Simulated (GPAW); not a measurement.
NbB2, 3 atoms in the cell. The typed cell holds 3 atoms: a = 3.086 Å, b = 3.086 Å, c = 3.306 Å, α = 90.00°, β = 90.00°, γ = 120.00°.  The cell isn't the ideal one: atoms moved at random, drawn with an rms of 0.05 Å.

| Quantity | Value |
| --- | --- |
| Program | GPAW 26.7.0 |
| Task | single point |
| Functional | PBE |
| Potentials or basis | GPAW PAW data sets (gpaw-data 1.2.1) |
| Cutoff | 800 eV |
| Basis | pw |
| k mesh | 10 × 10 × 8 |
| Occupations | fermi-dirac, width 0.05 eV |
| Spin | no spin polarisation |
| Maxiter | 150 |

Potentials or basis: GPAW PAW data sets (gpaw-data 1.2.1), pw.

Run with:

```bash
$ OMP_NUM_THREADS=1 python run.py
```

Hardware: 1 thread of Intel(R) Xeon(R) Platinum 8488C (Sapphire Rapids), on a shared host.

Q: Estimate the wall time of this run.

A: It took 3.1 min on 1 thread of Intel(R) Xeon(R) Platinum 8488C (Sapphire Rapids) (shared host), peak memory 0.46 GiB. Counts: scf iterations 10, plane waves 1419, bands 21, k points 404.
